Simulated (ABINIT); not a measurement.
# SrN2 (I4/mmm) in ABINIT: equation of state

How stiff is SrN2 in PBE, and what volume does it want? The cell is scaled to several volumes.

Program: ABINIT 10.8.3 (patched build). These are calculated values, not measurements. Logs are shortened: lines on timing, memory, paths and dates and some standing lists are left out, and cuts for length are marked. The log counts tension as positive stress, the text compression.

## 1. The structure

It takes space group I4/mmm (No. 139, tetragonal). The conventional cell has a = 3.811 Å, b = 3.811 Å, c = 6.290 Å, α = 90.00°, β = 90.00°, γ = 90.00°. Sr (site symmetry 4/mmm) has 10 N at 2.52 to 2.77 Å as nearest neighbours. N (site symmetry 4mm) is surrounded by 1 N at 1.25 Å.

The cell comes from a database or a generator and needn't be the stable form of this composition.

## 2. Equation of state, PBE

run.abi reads:

```
# Datasets: one volume each
ndtset 7
getwfk -1
scalecart1 3*0.9795861087
scalecart2 3*0.9864848297
scalecart3 3*0.9932883884
scalecart4 3*1.0000000000
scalecart5 3*1.0066227096
scalecart6 3*1.0131594038
scalecart7 3*1.0196128224

# Pseudopotentials
pp_dirpath "./"
pseudos "Sr.GGA_PBE-JTH.xml, N.GGA_PBE-JTH.xml"

# Structure
acell 4.141648496 4.141648496 4.141648496 Angstrom
rprim
    -0.4600873930     0.4600873930     0.7593676195
     0.4600873930    -0.4600873930     0.7593676195
     0.4600873930     0.4600873930    -0.7593676195
ntypat 2
znucl 38 7
natom 3
typat 1 2 2
xred
     0.0000000000     0.0000000000     0.0000000000
     0.4007078600     0.4007078600     0.0000000000
     0.5992921400     0.5992921400     0.0000000000

# Plane-wave basis
ecut 26.0
pawecutdg 48.0
pawovlp 30

# k points
kptopt 1
ngkpt 10 10 10
nshiftk 1
shiftk 0.0 0.0 0.0

# Exchange and correlation
ixc 11

# Bands and occupations
nband 14
occopt 3
tsmear 0.00183747

# SCF cycle
nstep 100
tolvrs 1.0e-9

# Output
iomode 3
prtwf 1
prtden 0
prteig 0
prtebands 0
enunit 2
```

Potentials or basis: JTH PAW PBE v2.0.

On the command line:

```console
abinit run.abi > log 2>&1
```

run.abo:

```text
.Version 10.8.3 of ABINIT
 DATASET    1 : space group I4/m m m (#139); Bravais tI (body-center tetrag.)
================================================================================
 Values of the parameters that define the memory need for DATASET  1.
     intxc =       0    ionmov =       0      iscf =      17    lmnmax =      18
     lnmax =       6     mgfft =      36  mpssoang =       3    mqgrid =    3001
     natom =       3  nloc_mem =       2    nspden =       1   nspinor =       1
    nsppol =       1      nsym =      16    n1xccc =       1    ntypat =       2
    occopt =       3   xclevel =       2
       mpw =        1869          nfft =       46656          nkpt =         102
 PAW method is used; the additional fine FFT grid is defined by:
   mgfftf=        48    nfftf =    110592
================================================================================
================================================================================
[... 71 lines left out ...]
 DATASET    7 : space group I4/m m m (#139); Bravais tI (body-center tetrag.)
================================================================================
 Values of the parameters that define the memory need for DATASET  7.
     intxc =       0    ionmov =       0      iscf =      17    lmnmax =      18
     lnmax =       6     mgfft =      40  mpssoang =       3    mqgrid =    3001
     natom =       3  nloc_mem =       2    nspden =       1   nspinor =       1
    nsppol =       1      nsym =      16    n1xccc =       1    ntypat =       2
    occopt =       3   xclevel =       2
       mpw =        2089          nfft =       64000          nkpt =         102
 PAW method is used; the additional fine FFT grid is defined by:
   mgfftf=        50    nfftf =    125000
================================================================================
================================================================================

--------------------------------------------------------------------------------
------------- Echo of variables that govern the present computation ------------
--------------------------------------------------------------------------------
 -outvars: echo values of preprocessed input variables --------
            acell      7.8265813672E+00  7.8265813672E+00  7.8265813672E+00 Bohr
              amu      8.76200000E+01  1.40067400E+01
             ecut      2.60000000E+01 Hartree
           enunit           2
           getwfk          -1
                       outvar_i_n : Printing only first  50 k-points.
              ixc          11
           jdtset        1    2    3    4    5    6    7
                       outvar_i_n : Printing only first  50 k-points.
         kptrlatt       10    0    0      0   10    0      0    0   10
          kptrlen1     7.05480561E+01
          kptrlen2     7.10448897E+01
          kptrlen3     7.15348700E+01
          kptrlen4     7.20182283E+01
          kptrlen5     7.24951842E+01
          kptrlen6     7.29659453E+01
          kptrlen7     7.34307091E+01
            natom           3
            nband          14
           ndtset           7
            ngfft1         36      36      36
            ngfft2         36      36      36
            ngfft3         36      36      36
            ngfft4         36      36      36
            ngfft5         40      40      40
            ngfft6         40      40      40
            ngfft7         40      40      40
          ngfftdg1         48      48      48
          ngfftdg2         50      50      50
          ngfftdg3         50      50      50
          ngfftdg4         50      50      50
          ngfftdg5         50      50      50
          ngfftdg6         50      50      50
          ngfftdg7         50      50      50
             nkpt         102
            nstep         100
             nsym          16
           ntypat           2
                       prtocc : prtvol=0, do not print more k-points.
           occopt           3
        pawecutdg      4.80000000E+01 Hartree
          pawovlp      3.0000000000E+01
         pawxcdev           0
           prtden           0
[... 28 lines left out ...]
                       outvars : Printing only first  50 k-points.
           xangst1     0.0000000000E+00  0.0000000000E+00  0.0000000000E+00
                       4.5100096092E-17  7.3338067505E-18  2.4690267001E+00
                       2.0326500285E-17  5.8092789626E-17  3.6926360637E+00
           xangst2     0.0000000000E+00  0.0000000000E+00  0.0000000000E+00
                       1.4016127077E-17  2.6531308904E-17  2.4864147850E+00
                      -8.0922311768E-17  1.4156439571E-16  3.7186413998E+00
           xangst3     0.0000000000E+00  0.0000000000E+00  0.0000000000E+00
                       4.7556787984E-17 -5.3395875693E-17  2.5035630152E+00
                       6.2658190639E-17 -7.1391034985E-17  3.7442880132E+00
           xangst4     0.0000000000E+00  0.0000000000E+00  0.0000000000E+00
                      -2.2826174691E-17  3.2519682708E-17  2.5204794946E+00
                      -8.2579289705E-17  9.7076742197E-17  3.7695880239E+00
           xangst5     0.0000000000E+00  0.0000000000E+00  0.0000000000E+00
                       3.1617051893E-17 -1.9968256055E-17  2.5371718983E+00
                      -1.7081779441E-17  3.4503528507E-17  3.7945529107E+00
           xangst6     0.0000000000E+00  0.0000000000E+00  0.0000000000E+00
                       4.3873634551E-17 -5.5250243808E-17  2.5536475020E+00
[... 10 lines left out ...]
            xcart3     0.0000000000E+00  0.0000000000E+00  0.0000000000E+00
                       8.9869304717E-17 -1.0090358131E-16  4.7310484376E+00
                       1.1840681985E-16 -1.3490950397E-16  7.0756788814E+00
            xcart4     0.0000000000E+00  0.0000000000E+00  0.0000000000E+00
                      -4.3135218669E-17  6.1453294020E-17  4.7630159507E+00
                      -1.5605224121E-16  1.8344845595E-16  7.1234889726E+00
            xcart5     0.0000000000E+00  0.0000000000E+00  0.0000000000E+00
                       5.9747568986E-17 -3.7734535156E-17  4.7945600222E+00
                      -3.2279884886E-17  6.5202219257E-17  7.1706657714E+00
            xcart6     0.0000000000E+00  0.0000000000E+00  0.0000000000E+00
                       8.2909153449E-17 -1.0440782919E-16  4.8256944009E+00
                      -7.0688178265E-17  3.8535109467E-17  7.2172298405E+00
            xcart7     0.0000000000E+00  0.0000000000E+00  0.0000000000E+00
                      -1.8192346872E-17  5.0769207925E-17  4.8564321366E+00
                       5.8841488435E-17 -1.0120066362E-17  7.2632006967E+00
             xred      0.0000000000E+00  0.0000000000E+00  0.0000000000E+00
                       4.0070786000E-01  4.0070786000E-01  1.4045137686E-17
                       5.9929214000E-01  5.9929214000E-01  2.1005678851E-17
            znucl       38.00000    7.00000

================================================================================

 chkinp: Checking input parameters for consistency, jdtset=   1.

 chkinp: Checking input parameters for consistency, jdtset=   2.
[... 40 lines left out ...]
 getcut: wavevector=  0.0000  0.0000  0.0000  ngfft=  48  48  48
         ecut(hartree)=     48.000   => boxcut(ratio)=   2.00762

--- Pseudopotential description ------------------------------------------------
- pspini: atom type   1  psp file is ./Sr.GGA_PBE-JTH.xml
 Pseudopotential format is: paw10
 basis_size (lnmax)=  6 (lmn_size= 18), orbitals=   0   0   1   1   2   2
 Spheres core radius: rc_sph= 2.20669967
 Shapefunction is SIN type: shapef(r)=[sin(pi*r/rshp)/(pi*r/rshp)]**2
 Radius for shape functions =  1.70850426
 Compensation charge density is not taken into account in XC energy/potential

- pspini: atom type   2  psp file is ./N.GGA_PBE-JTH.xml
 Pseudopotential format is: paw10
 basis_size (lnmax)=  4 (lmn_size=  8), orbitals=   0   0   1   1
 Spheres core radius: rc_sph= 1.20497474
 Shapefunction is SIN type: shapef(r)=[sin(pi*r/rshp)/(pi*r/rshp)]**2
 Radius for shape functions =  1.00243812
 Compensation charge density is not taken into account in XC energy/potential

   5.90120400E+02                                ecore*ucvol(ha*bohr**3)
--------------------------------------------------------------------------------

[... 785 lines left out ...]
 getcut: wavevector=  0.0000  0.0000  0.0000  ngfft=  40  40  40
         ecut(hartree)=     26.000   => boxcut(ratio)=   2.21356

 getcut : COMMENT -
  Note that boxcut > 2.2 ; recall that boxcut=Gcut(box)/Gcut(sphere) = 2
  is sufficient for exact treatment of convolution.
  Such a large boxcut is a waste : you could raise ecut
  e.g. ecut=   31.849126 Hartrees makes boxcut=2

 Fine grid specifications (used for densities):

 getcut: wavevector=  0.0000  0.0000  0.0000  ngfft=  50  50  50
         ecut(hartree)=     48.000   => boxcut(ratio)=   2.03592
--------------------------------------------------------------------------------
[... 558 lines left out ...]
-Cartesian components of stress tensor (GPa)         [Pressure= -4.3712E+00 GPa]
- sigma(1 1)=  2.05259483E+00  sigma(3 2)=  0.00000000E+00
- sigma(2 2)=  2.05259483E+00  sigma(3 1)=  0.00000000E+00
- sigma(3 3)=  9.00849269E+00  sigma(2 1)=  0.00000000E+00

== END DATASET(S) ==============================================================
================================================================================

 -outvars: echo values of variables after computation  --------
            acell      7.8265813672E+00  7.8265813672E+00  7.8265813672E+00 Bohr
           etotal1    -5.1152638367E+01
           etotal2    -5.1154122326E+01
           etotal3    -5.1155069053E+01
           etotal4    -5.1155523998E+01
           etotal5    -5.1155535850E+01
           etotal6    -5.1155159096E+01
           etotal7    -5.1154414352E+01
            fcart1     1.3114264311E-18  1.5494411383E-19 -1.1564823173E-18
                      -3.2629709237E-18 -9.5000628911E-19 -3.0403772065E-02
                       1.9515444926E-18  7.9506217528E-19  3.0403772065E-02
            fcart2    -6.5112765846E-19 -1.8076099758E-18 -0.0000000000E+00
                       1.9309365292E-18  7.7445421190E-19 -1.9983566679E-02
                      -1.2798088708E-18  1.0331557639E-18  1.9983566679E-02
            fcart3    -0.0000000000E+00 -0.0000000000E+00 -0.0000000000E+00
                      -2.4288769598E-18  1.0405699922E-18 -1.0547214854E-02
                       2.4288769598E-18 -1.0405699922E-18  1.0547214854E-02
            fcart4    -7.2280144832E-20  7.2280144832E-20  7.2280144832E-20
[... 52 lines left out ...]
           xangst3     0.0000000000E+00  0.0000000000E+00  0.0000000000E+00
                       4.7556787984E-17 -5.3395875693E-17  2.5035630152E+00
                       6.2658190639E-17 -7.1391034985E-17  3.7442880132E+00
           xangst4     0.0000000000E+00  0.0000000000E+00  0.0000000000E+00
                      -2.2826174691E-17  3.2519682708E-17  2.5204794946E+00
                      -8.2579289705E-17  9.7076742197E-17  3.7695880239E+00
           xangst5     0.0000000000E+00  0.0000000000E+00  0.0000000000E+00
                       3.1617051893E-17 -1.9968256055E-17  2.5371718983E+00
                      -1.7081779441E-17  3.4503528507E-17  3.7945529107E+00
           xangst6     0.0000000000E+00  0.0000000000E+00  0.0000000000E+00
                       4.3873634551E-17 -5.5250243808E-17  2.5536475020E+00
                      -3.7406572993E-17  2.0391901736E-17  3.8191935548E+00
           xangst7     0.0000000000E+00  0.0000000000E+00  0.0000000000E+00
                      -9.6269753710E-18  2.6865907831E-17  2.5699132113E+00
                       3.1137574714E-17 -5.3553084880E-18  3.8435202843E+00
             xred      0.0000000000E+00  0.0000000000E+00  0.0000000000E+00
                       4.0070786000E-01  4.0070786000E-01  1.4045137686E-17
                       5.9929214000E-01  5.9929214000E-01  2.1005678851E-17
 Calculation completed.
```

Run time: 11 min. Hardware: 1 thread of Arm Neoverse V1, shared host; peak memory 0.25 GiB.

What came out:

```
Equilibrium volume                        : 15.39 Å³/atom
Bulk modulus at fixed shape and positions : 101 GPa
Pressure derivative of the bulk modulus   : 4.2
```

Energy against volume, from the lowest point:
```tsv
volume (Å³/atom)	energy (meV/atom)
14.313	26.28
14.617	12.82
14.922	4.23
15.226	0.11
15.531	0.00
15.835	3.42
16.140	10.17
```

Caveat: pressures at fixed basis lie under the slope of the energies; the cell was scaled at fixed shape and fractional positions, which overstates the stiffness of a crystal with free parameters, most of all of layers and chains; the atomic spheres overlap.
